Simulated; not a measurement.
Runs of the program on LaC2. Symmetry: I4/mmm, No. 139, tetragonal system. The conventional cell has a = 3.934 Å, b = 3.934 Å, c = 6.572 Å, α = 90.00°, β = 90.00°, γ = 90.00°. La (site symmetry 4/mmm) is surrounded by 10 C at 2.65 to 2.85 Å. C (site symmetry 4mm) has 1 C at 1.27 Å as nearest neighbours.

```csv
task,level,spin,k mesh,cutoff (eV),smearing,points for each segment of the path,gap on the mesh (eV),pressure (GPa),largest force (eV/Å)
band structure,r2SCAN,"SOC, no magnetisation",7 × 7 × 7,500,fermi-dirac 0.05 eV,14,none,(a),0.77
single point,PBE,off,10 × 10 × 10,420,gaussian 0.023 eV,-,none,2.2,1.27
single point,PBE,off,10 × 10 × 10,420,gaussian 0.017 eV,-,none,2.2,1.27
single point,PBE,off,10 × 10 × 10,420,gaussian 0.02 eV,-,none,2.2,1.27
single point,PBE,off,10 × 10 × 10,420,gaussian 0.016 eV,-,none,2.2,1.27
```

Alike in all rows: potentials or basis built-in PAW; cell as given.

Task: Fill in the values left out.

Result: (a) 1.8.

Caveats: forces of over 1 eV/Å show positions far from the minimum, so gaps and moduli don't describe the material at rest (some runs); the magnetic or orbital state may not be the lowest (some runs); the PAW data sets come from PBE, with cores solved anew for the run's functional, which leaves a small shift of forces and pressure (some runs).

A k mesh can miss the band edges, and rows without SOC leave out spin-orbit coupling on La.

A gap of «none» marks a metal or a gap under the smearing width.

Wall times with 3 atoms in the input: PBE single point (4 runs), 1.8 to 3.8 s each; r2SCAN band structure with spin-orbit coupling, 38 s. They ran on 2 threads of Intel Xeon Platinum 8375C (Ice Lake). Launch command: `dft run input.yaml --threads 2 --pin off --max-ram 5632MiB --backend cpu --events-out ev --progress --plain --runs-dir out`. The times give a sense of scale, and aren't a controlled comparison. The hosts were shared, and the program was a development build.
